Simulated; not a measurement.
The system is CuO (Tenorite).

```
Cu O
1.0
     2.34465   -1.71340    0.00000
     2.34465    1.71340    0.00000
    -0.86055    0.00000    5.05944
Cu O
2 2
Direct
  0.49680 0.00320 0.50000
  0.00320 0.49680 0.00000
  0.40560 0.57140 0.75370
  0.57140 0.40560 0.25370
```

Base run:

* Program: an electronic-structure code
* Functional: PBEsol
* Potentials or basis: all-electron PAW datasets made for the crystal
* Cutoff: 520 eV
* Density cutoff: 2080 eV
* k mesh: 10 × 10 × 5
* Occupations: fermi-dirac, width 0.05 eV
* Spin: no spin polarisation

Its results: pressure -2.7 GPa; largest force 0.757 eV/Å.

Q: After a change of settings the same cell gave: pressure -0.5 GPa; largest force 0.758 eV/Å. Which change was it?
A. potentials or basis from all-electron PAW datasets made for the crystal to all-electron LAPW, scalar-relativistic; cutoff from 520 eV to 426 eV; density cutoff from 2080 eV to 1705 eV; hubbard terms from none to Cu d U = 8 eV
B. potentials or basis from all-electron PAW datasets made for the crystal to all-electron LAPW, non-relativistic; cutoff from 520 eV to 426 eV; density cutoff from 2080 eV to 1706 eV
C. potentials or basis from all-electron PAW datasets made for the crystal to all-electron LAPW, inner shells corrected to Dirac's equation; cutoff from 520 eV to 426 eV; density cutoff from 2080 eV to 1705 eV
D. potentials or basis from all-electron PAW datasets made for the crystal to all-electron LAPW, scalar-relativistic; cutoff from 520 eV to 461 eV; density cutoff from 2080 eV to 1844 eV

A: B.

Caveats: the run has no spin polarisation.

Not every run made on this cell is shown here.

Timing: 10 timed runs behind this (inputs of 4 atoms) took 74 s to 2.4 min of wall time each (median 89 s), on 2 threads of various AMD EPYC, Arm Neoverse and Intel Xeon processors. Among them: PBEsol single point, 1.7 min; PBEsol band structure (4 runs), 98 s to 2.4 min each. Launch command: `dft run input.yaml --threads 2 --pin off --max-ram 8192MiB --backend cpu --events-out ev --progress --plain --runs-dir out`. This isn't a like-for-like benchmark. The hosts were shared with other jobs. The program was a development build.
